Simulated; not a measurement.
## NaVAsO5: Quadrupolar parameters

The cell is a computed structure from the Materials Project (it need not be an observed phase) whose atoms were relaxed with PBE, the cell held.

```
CELL_PARAMETERS angstrom
6.80705 0.00000 0.00000
0.00000 8.87978 0.00000
-3.00440 0.00000 6.55907
ATOMIC_POSITIONS crystal
Na 0.24228 0.57925 0.23052
Na 0.75772 0.07925 0.26948
Na 0.75772 0.42075 0.76948
Na 0.24228 0.92075 0.73052
V 0.74488 0.73933 0.52353
V 0.25512 0.23933 0.97647
V 0.25512 0.26067 0.47647
V 0.74488 0.76067 0.02353
As 0.24945 0.56485 0.74789
As 0.75055 0.06485 0.75211
As 0.75055 0.43515 0.25211
As 0.24945 0.93515 0.24789
O 0.43388 0.69220 0.90270
O 0.56612 0.19220 0.59730
O 0.56612 0.30780 0.09730
O 0.43388 0.80780 0.40270
O 0.63714 0.54331 0.38004
O 0.36286 0.04331 0.11996
O 0.36286 0.45669 0.61996
O 0.63714 0.95669 0.88004
O 0.75292 0.69007 0.74811
O 0.24708 0.19007 0.75189
O 0.24708 0.30993 0.25189
O 0.75292 0.80993 0.24811
O 0.84509 0.95566 0.60891
O 0.15491 0.45566 0.89109
O 0.15491 0.04434 0.39109
O 0.84509 0.54434 0.10891
O 0.05120 0.82161 0.07987
O 0.94880 0.32161 0.42013
O 0.94880 0.17839 0.92013
O 0.05120 0.67839 0.57987
```

Atom numbers follow the list; atoms alike are taken as one site, whose name carries the number of the first.

Level of theory: DFT, PBE+U (U = 3.1 eV on V d), plane waves and PAW, scalar-relativistic, collinear spin, 420 eV cutoff, Γ-centred 6×4×5 k-points, Fermi–Dirac smearing 0.05 eV. Start moments as typed (μB): 0 0 0 0 -1 1 1 -1 0 0 0 0 0 0 0 0 0 0 0 0 0 0 0 0 0 0 0 0 0 0 0 0 by atom.

Conventions: |V_zz| ≥ |V_yy| ≥ |V_xx|, η = (V_xx − V_yy)/V_zz, C_Q = eQV_zz/h.

Na-23: I = 3/2, Q = 104.0 mb; 51V: I = 7/2, Q = -52.00 mb; As-75: I = 3/2, Q = 311.0 mb; ¹⁷O: I = 5/2, Q = -25.58 mb. Q values from Pyykkö, Mol. Phys. 116, 1328 (2018).

Task: What field gradients does the calculation give at each kind of site?

Result: 

| site | atoms (order as listed) | first shell | V_xx, V_yy, V_zz (10²¹ V/m²) | η | C_Q (MHz) |
| --- | --- | --- | --- | --- | --- |
| Na | 1, 2, 3, 4 | 7 O at 2.40–2.80 Å | -0.37, -0.70, 1.07 | 0.31 | 2.70 |
| V | 5, 6, 7, 8 | 6 O at 1.66–2.11 Å | -0.46, -0.98, 1.45 | 0.36 | -1.82 |
| As | 9, 10, 11, 12 | 4 O at 1.71–1.72 Å | 0.49, 0.92, -1.41 | 0.31 | -10.6 |
| O13 | 13, 14, 15, 16 | 1 As at 1.71 Å, 1 V at 2.02 Å, angle 146°; also 2 Na at 2.45–3.30 Å | -5.71, -8.37, 14.07 | 0.19 | -8.70 |
| O17 | 17, 18, 19, 20 | 1 As at 1.72 Å, 1 V at 2.00 Å, angle 128°; also 2 Na at 2.46–2.80 Å | -4.99, -8.37, 13.37 | 0.25 | -8.27 |
| O21 | 21, 22, 23, 24 | 2 V at 1.66–2.11 Å; also 1 Na at 2.40 Å | -0.26, -0.72, 0.97 | 0.47 | -0.603 |
| O25 | 25, 26, 27, 28 | 1 As at 1.72 Å, 1 V at 2.05 Å, angle 123°; also 2 Na at 2.49–2.52 Å | -4.63, -8.76, 13.39 | 0.31 | -8.28 |
| O29 | 29, 30, 31, 32 | 1 As at 1.72 Å, 1 V at 2.02 Å, angle 138°; also 1 Na at 2.52 Å | -5.25, -8.71, 13.97 | 0.25 | -8.64 |

At O13, O17, O25 and O29 V_zz points along the shorter of its two bonds, to As (within 7°) in each case.

The largest force is 0.3 eV/Å, so the atoms aren't at the calculated equilibrium and relaxing them would move these values. The magnetic order is the one that the run reached from its start moments, not necessarily the measured one.

Timing: the run behind this (32 atoms in its input) took 9.7 min (wall time) on 4 threads of Intel Xeon 6975P-C (Granite Rapids), with a peak memory of 6.4 GiB. Command: `dft run input.yaml --threads 4 --pin off --max-ram 8192MiB --backend cpu --events-out ev --progress --plain --runs-dir out`. The host was shared with other jobs. The program was a development build.
